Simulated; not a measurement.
## InBiO₃, one structure, two calculations

Cell: a structure deposited in the COD, its atoms then relaxed with PBE in this cell.

```xyz
20
Lattice="5.9546 0.0000 0.0000 0.0000 8.3864 0.0000 0.0000 0.0000 5.6018" Properties=species:S:1:pos:R:3 pbc="T T T"
In    0.0000    0.0000    2.8009
In    2.9773    0.0000    0.0000
In    2.9773    4.1932    0.0000
In    0.0000    4.1932    2.8009
Bi    0.2604    6.2898   -0.0760
Bi    2.7169    2.0966    2.7249
Bi    3.2377    6.2898    2.8769
Bi    5.6942    2.0966    5.6778
O     1.1040    3.6863    0.9724
O     1.8733    4.7001    3.7733
O     4.0813    0.5069    1.8285
O     4.8507    7.8795    4.6294
O     4.8507    4.7001    4.6294
O     4.0813    3.6863    1.8285
O     1.8733    7.8795    3.7733
O     1.1040    0.5069    0.9724
O     5.6790    6.2898    2.0711
O     3.2530    2.0966    4.8720
O     2.7016    6.2898    0.7298
O     0.2757    2.0966    3.5307
```

Atom numbers follow the list; atoms alike are taken as one site, whose name carries the number of the first.

First run. Computed with an electronic-structure code: DFT, PBE, plane waves and PAW, scalar-relativistic, 420 eV cutoff, Γ-centred 4×3×5 k-points, Fermi–Dirac smearing 0.02 eV.

| site | atom | V_zz (10²¹ V/m²) | η |
| --- | --- | --- | --- |
| In | 1 | 4.07 | 0.58 |
| Bi | 5 | 14.28 | 0.59 |
| O9 | 9 | -4.96 | 0.65 |
| O17 | 17 | -5.55 | 0.05 |

Second run. The same atoms and settings, except that the functional is r2SCAN and the cutoff is 500 eV.

Task: What does the second run give?

Result: 

```tsv
site	atom	V_zz	η	change of V_zz
In	1	4.19	0.59	+0.12
Bi	5	15.31	0.46	+1.03
O9	9	-4.98	0.57	-0.02
O17	17	-5.52	0.13	+0.03
```

The largest change of V_zz is on Bi, from 14.28 to 15.31. In per cent, |V_zz| changes by +3 on In, +7 on Bi, -1 to 0 on O (all sites that start above 0.5).

Spin–orbit coupling is left out, which by the program's warning shifts gradients at and beside heavy atoms such as Bi by some per cent, and by up to a factor of two.
For the second run: At this cell the principal stresses reach 5 GPa in size with r2SCAN, which can matter for small gradients. The largest force is 0.3 eV/Å, so the atoms aren't at the calculated equilibrium and relaxing them would move these values.

Time and hardware: of two timed runs behind this (inputs of 20 atoms), the shorter took 2.1 min of wall time and the longer 3.7 min, on one thread of Arm Neoverse V1. Launch command: `dft run input.yaml --threads 1 --pin off --max-ram 3072MiB --backend cpu --events-out ev --progress --plain --runs-dir out`. The hosts were shared, and the program was a development build.
